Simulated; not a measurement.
(201) slab cut from the bulk of MoP, 15 Å of vacuum:

```yaml
crystal:
  lattice:
    - [3.20623, 0.00000, 0.00000]
    - [-1.60312, 6.92896, 0.00000]
    - [0.00000, 0.00000, 25.38791]
  atoms:
    - { symbol: Mo, position: [0.79015, 0.58029, 0.29542] }
    - { symbol: P, position: [0.42184, 0.84368, 0.30377] }
    - { symbol: Mo, position: [0.58029, 0.16059, 0.34552] }
    - { symbol: P, position: [0.21199, 0.42397, 0.35387] }
    - { symbol: Mo, position: [0.37044, 0.74088, 0.39562] }
    - { symbol: P, position: [0.00213, 0.00427, 0.40397] }
    - { symbol: Mo, position: [0.16059, 0.32118, 0.44572] }
    - { symbol: P, position: [0.79228, 0.58456, 0.45407] }
    - { symbol: Mo, position: [0.95074, 0.90147, 0.49582] }
    - { symbol: P, position: [0.58243, 0.16485, 0.50418] }
    - { symbol: Mo, position: [0.74088, 0.48177, 0.54593] }
    - { symbol: P, position: [0.37257, 0.74515, 0.55428] }
    - { symbol: Mo, position: [0.53103, 0.06206, 0.59603] }
    - { symbol: P, position: [0.16272, 0.32544, 0.60438] }
    - { symbol: Mo, position: [0.32118, 0.64236, 0.64613] }
    - { symbol: P, position: [0.95287, 0.90574, 0.65448] }
    - { symbol: Mo, position: [0.11133, 0.22265, 0.69623] }
    - { symbol: P, position: [0.74302, 0.48603, 0.70458] }
```

Theory: DFT PBEsol, scalar-relativistic, plane waves, PAW. Plane waves to 420 eV, a k mesh through Γ of 11×5×1 on the computed 18-atom cell and Gaussian smearing (0.10 eV); no spin polarisation. The cell repeats along c with a dipole correction in the vacuum.

This base run converges in 10 iterations with a largest force of 2.480 eV/Å and a work function of 4.41 eV on the top face.

One setting at a time is then changed, some of them on purpose to poor values; changes count from the base run, energies are extrapolated to zero smearing, γ keeps the base's bulk energy, atoms stay where they are, a change of functional drops any dispersion correction, and risky runs are capped at 50 to 100 iterations.

Task: What happens with vacuum of 5 Å?

Result: It converges in 10 iterations; ΔE (meV/atom) -3.5, Δγ (J/m²) -0.023, Δφ top (eV) -0.86, largest force (eV/Å) 2.396, largest change of a force (eV/Å) 0.102.

Task: What happens with cutoff 550 eV?

Result: It converges in 10 iterations; ΔE (meV/atom) -0.6, Δφ top (eV) 0.00, largest force (eV/Å) 2.481, largest change of a force (eV/Å) 0.001.

Task: What happens with mixing β = 0.9?

Result: It converges in 10 iterations; ΔE (meV/atom) 0.0, Δγ (J/m²) 0.000, Δφ top (eV) 0.00, largest force (eV/Å) 2.480, largest change of a force (eV/Å) 0.000.

Task: What happens with functional PBE?

Result: It converges in 9 iterations; Δφ top (eV) -0.08, largest force (eV/Å) 2.126, largest change of a force (eV/Å) 0.389.

Task: What happens with n_extra_bands = 30?

Result: It converges in 10 iterations; ΔE (meV/atom) 0.0, Δγ (J/m²) 0.000, Δφ top (eV) 0.00, largest force (eV/Å) 2.480, largest change of a force (eV/Å) 0.000.

In some of the runs (vacuum 5, vacuum 3) charge leaks into the vacuum, so their work functions can be off.

Cost: 9 runs of about 12 core-minutes in all, on AMD EPYC 9R45 (Zen 5) (shared hosts).